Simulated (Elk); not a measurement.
**Where the states of SmSb lie**

Space group Fm-3m (No. 225). a = 6.268 Å, b = 6.268 Å, c = 6.268 Å, α = 90.00°, β = 90.00°, γ = 90.00°
```csv
atom,site,symmetry,x,y,z
Sm,4b,m-3m,0.5000,0.0000,0.0000
Sb,4a,m-3m,0.0000,0.0000,0.0000
```

The runs use the primitive cell with vectors (0.000, 3.134, 3.134), (3.134, 0.000, 3.134), (3.134, 3.134, 0.000) Å, to which the k mesh refers.

The cell comes from COD entry 1539419, which wasn't checked; take it as a given geometry.

Where the f shell is localised, expect the real compound to differ from this run without U.

Runs of this kind can end on a higher state of the open shell or of the magnetic order, so this needn't be the ground state of the method.

Spin–orbit coupling is left out, though it moves levels of the heavy atoms by tenths of an eV or more.

All numbers below come from Elk 11.2.3 with local patches, DFT, PBE, all-electron APW+lo, Dirac cores, scalar-relativistic bands.

The runs use a Γ-centred 9×9×9 k mesh, Fermi–Dirac smearing of 0.0544 eV, R·Kmax = 8 on the mean sphere radius, lmax = 10, spin-polarised from start moments Sm1 up, ending with a cell moment of 5.44 μB; no run of a second program bears this one out, and levels, gaps and moments can depend on Elk's basis and start.

States per eV and cell, averaged over 0.4 eV, from -9.4 to 5.9 eV, with energies (bin centres) from the Fermi level; empty bins are left out. The partial columns, the largest 4 alone, are parts inside the muffin-tin spheres by angular momentum, or the part between the spheres (interstitial), summed over atoms of an element and both spins.

```csv
E (eV),spin-up,spin-down,Sm f,interstitial,Sm d,Sb p
-9.3,0.00,0.00,0.00,0.00,0.00,0.00
-8.9,0.08,0.07,0.00,0.05,0.00,0.00
-8.5,0.27,0.26,0.00,0.17,0.00,0.00
-8.1,1.07,1.06,0.01,0.61,0.04,0.00
-7.7,1.12,1.12,0.01,0.61,0.05,0.00
-7.4,0.06,0.08,0.00,0.04,0.00,0.00
-3.5,0.00,0.00,0.00,0.00,0.00,0.00
-3.1,0.12,0.05,0.00,0.10,0.01,0.05
-2.7,0.47,0.29,0.01,0.43,0.04,0.22
-2.3,0.84,0.70,0.02,0.85,0.09,0.45
-2.0,0.74,0.84,0.03,0.85,0.09,0.48
-1.6,0.63,0.52,0.04,0.59,0.07,0.36
-1.2,2.27,0.98,0.35,1.42,0.35,1.01
-0.8,3.54,2.03,1.99,1.69,0.46,1.31
-0.4,7.52,1.47,6.95,1.00,0.24,0.71
0.0,7.49,0.66,6.84,0.67,0.18,0.40
0.4,1.92,0.21,1.44,0.32,0.11,0.23
0.7,0.33,0.05,0.13,0.11,0.04,0.08
1.1,0.16,0.07,0.03,0.10,0.04,0.04
1.5,0.22,0.18,0.04,0.20,0.10,0.04
1.9,0.37,0.33,0.07,0.35,0.20,0.05
2.3,0.52,0.64,0.19,0.52,0.32,0.07
2.7,0.70,1.09,0.49,0.69,0.44,0.09
3.1,0.84,3.36,2.69,0.78,0.55,0.07
3.4,0.81,8.48,7.63,0.85,0.62,0.05
3.8,1.55,5.38,4.83,0.86,1.00,0.08
4.2,1.93,1.77,1.02,1.01,1.34,0.11
4.6,1.37,1.69,0.37,0.99,1.32,0.12
5.0,1.18,2.12,0.23,1.09,1.55,0.16
5.4,1.23,1.42,0.11,0.94,1.16,0.14
5.8,1.03,1.28,0.09,0.83,0.98,0.15
```

Task: Which of the resolved shells contributes most within 0.3 eV of the Fermi level?

Result: Sm f, with 82 % of all states there; Sb p follows with 5 %.

Task: Where is the centre of the filled Sm f states between -15 eV and the top of the filled states?

Result: -0.40 eV from the Fermi level.

The Elk run behind this (2 atoms in its input) took 5.5 min on one thread of Intel Xeon Platinum 8259CL (Skylake/Cascade Lake). Command: `OMP_NUM_THREADS=1 elk`. The host was shared, so the time is rough.
